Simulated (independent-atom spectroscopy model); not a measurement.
## Data sheet for Sb₂Te₄Pb from an independent-atom model

Density 6.654 g/cm³ (from a DFT-relaxed cell); formula mass 961 g/mol; mass fractions Sb 25.3 %, Te 53.1 %, Pb 21.6 %.

**X-ray fluorescence.** Calculated with the Sherman equation for a thick sample under monochromatic light: primary fluorescence only, ideal detector. Only a fixed set of main lines is modelled (Kα, Kβ; from Sc Lℓ, Lη, Lα, Lβ1-4,6,15, Lγ1-3; from Gd Mα and Mβ, which are rough), and Siegbahn partners within 80 eV are merged at their weighted mean. Lines under 1 keV or 0.3 % are left out.

Conditions: 12 keV photons, incidence 45°, take-off 45° from the surface.

```
energy (keV)  assignment  relative intensity  depth (μm)
       2.347    Pb Mα1,2                 8.6        0.85
       2.444       Pb Mβ                 5.4        0.93
       3.188       Sb Lℓ                 1.3         1.1
       3.335       Te Lℓ                 3.0         1.2
       3.437       Sb Lη                0.63         1.3
       3.604    Sb Lα1,2                45.5         1.4
       3.606       Te Lη                 1.5         1.4
       3.768    Te Lα1,2               100.0         1.6
       3.844      Sb Lβ1                27.5         1.6
       3.915    Sb Lβ3,4                15.2         1.7
       3.980      Sb Lβ6                0.43         1.7
       4.029      Te Lβ1                63.6         1.8
       4.101   Sb Lβ2,15                 7.4         1.8
       4.101    Te Lβ3,4                35.6         1.8
       4.173      Te Lβ6                0.77         1.5
       4.302   Te Lβ2,15                13.7         1.6
       4.349      Sb Lγ1                 2.5         1.1
       4.572      Te Lγ1                 5.8         1.2
       4.600    Sb Lγ2,3                 2.2         1.2
       4.829    Te Lγ2,3                 4.5         1.1
```

The depth is the 1/e sampling depth of each line in this geometry.

**Electron-excited X-ray lines.** Line intensities are computed for a thin foil, without absorption or detector efficiency. Only a fixed set of main lines is modelled (Kα, Kβ; from Sc Lℓ, Lη, Lα, Lβ1-4,6,15, Lγ1-3; from Gd Mα and Mβ, which are rough), and Siegbahn partners within 80 eV are merged at their weighted mean. Lines under 0.5 % are left out.

Conditions: 300 keV beam, spectrum up to 20 keV.

| energy (keV) | assignment | relative intensity |
| --- | --- | --- |
| 2.347 | Pb Mα1,2 | 43.8 |
| 2.444 | Pb Mβ | 22.7 |
| 3.188 | Sb Lℓ | 2.2 |
| 3.335 | Te Lℓ | 3.8 |
| 3.437 | Sb Lη | 0.72 |
| 3.604 | Sb Lα1,2 | 57.8 |
| 3.606 | Te Lη | 1.3 |
| 3.768 | Te Lα1,2 | 100.0 |
| 3.844 | Sb Lβ1 | 25.3 |
| 3.915 | Sb Lβ3,4 | 9.7 |
| 4.029 | Te Lβ1 | 45.2 |
| 4.101 | Sb Lβ2,15 | 7.3 |
| 4.101 | Te Lβ3,4 | 18.6 |
| 4.173 | Te Lβ6 | 0.79 |
| 4.302 | Te Lβ2,15 | 13.3 |
| 4.349 | Sb Lγ1 | 3.3 |
| 4.572 | Te Lγ1 | 6.1 |
| 4.600 | Sb Lγ2,3 | 2.0 |
| 4.829 | Te Lγ2,3 | 3.9 |
| 9.184 | Pb Lℓ | 1.5 |
| 10.450 | Pb Lα2 | 2.9 |
| 10.551 | Pb Lα1 | 25.8 |
| 12.307 | Pb Lβ4 | 1.3 |
| 12.614 | Pb Lβ1 | 10.0 |
| 12.620 | Pb Lβ2,15 | 5.5 |
| 12.794 | Pb Lβ3 | 1.4 |
| 14.765 | Pb Lγ1 | 2.0 |

**Photoelectron survey.** Simulated survey. Each area is atoms × Dirac-Hartree-Slater cross section × dipole angular factor (unpolarised light) × TPP-2M mean free path, with flat transmission and tabulated elemental binding energies, so there are no chemical shifts. The TPP-2M gap parameter is set to 0, which shortens the paths if the solid is an insulator. At this photon energy non-dipole terms are ignored and TPP-2M is extrapolated. Listed are full shells bound by more than 14 eV, with kinetic energy above 150 eV and area above 1 % of the strongest (a doublet is listed only if both partners pass the cuts on binding and kinetic energy, and then whole if its stronger partner passes 1 %); Auger lines and the 2s levels of N, O and F are left out, and shallow levels are bands in real solids.

Conditions: photon energy 5414.7 eV, 54.7° between source and analyser.

```csv
binding energy (eV),assignment,relative intensity
18.1,Pb 5d5/2,1.6
20.7,Pb 5d3/2,1.2
32.1,Sb 4d5/2,1.4
33.3,Sb 4d3/2,0.98
40.4,Te 4d5/2,3.3
41.9,Te 4d3/2,2.3
83.3,Pb 5p3/2,2.4
95.6,Sb 4p,6.6
103.3,Te 4p,14.6
106.4,Pb 5p1/2,1.3
136.9,Pb 4f7/2,2.7
141.7,Pb 4f5/2,2.2
147.0,Pb 5s,1.2
153.2,Sb 4s,2.8
169.4,Te 4s,6.1
412.2,Pb 4d5/2,12.5
434.3,Pb 4d3/2,9.3
528.2,Sb 3d5/2,9.0
537.5,Sb 3d3/2,6.4
573.0,Te 3d5/2,20.3
583.4,Te 3d3/2,14.5
643.5,Pb 4p3/2,11.7
761.9,Pb 4p1/2,5.9
766.4,Sb 3p3/2,21.0
812.7,Sb 3p1/2,11.6
820.8,Te 3p3/2,44.9
870.8,Te 3p1/2,24.7
891.8,Pb 4s,4.6
940.0,Sb 3s,11.7
1006.0,Te 3s,24.3
2484.0,Pb 3d5/2,44.7
2586.0,Pb 3d3/2,32.2
3066.0,Pb 3p3/2,26.9
3554.0,Pb 3p1/2,10.6
3851.0,Pb 3s,6.3
4132.0,Sb 2p3/2,53.2
4341.0,Te 2p3/2,100.0
4380.0,Sb 2p1/2,25.2
4612.0,Te 2p1/2,44.9
4698.0,Sb 2s,12.4
4939.0,Te 2s,19.0
```

**X-ray optical constants.** Calculated from Henke scattering factors for independent atoms, n = 1 − δ + iβ; rough below about 100 eV and near edges. The attenuation length counts photoabsorption alone, and no critical angle is given where β exceeds 0.3 δ.

| hν (eV) | δ | β | attenuation length (μm) | critical angle (°) |
| --- | --- | --- | --- | --- |
| 87.5 | 3.112e-02 | 7.191e-02 | 0.0157 | – |
| 91.84 | 3.744e-02 | 6.561e-02 | 0.0164 | – |
| 183.3 | 1.092e-02 | 1.985e-03 | 0.271 | 8.47 |
| 676.8 | 1.142e-03 | 1.357e-03 | 0.107 | – |
| 796 | 9.767e-04 | 8.663e-04 | 0.143 | – |
| 1253.6 | 5.828e-04 | 2.579e-04 | 0.305 | – |
| 2170 | 2.039e-04 | 4.193e-05 | 1.08 | 1.16 |
| 3800 | 6.573e-05 | 9.994e-06 | 2.60 | 0.657 |
| 6403.8 | 2.671e-05 | 4.795e-06 | 3.21 | 0.419 |
| 6930.3 | 2.302e-05 | 3.611e-06 | 3.94 | 0.389 |

The total electron density is 1.63 per Å³.
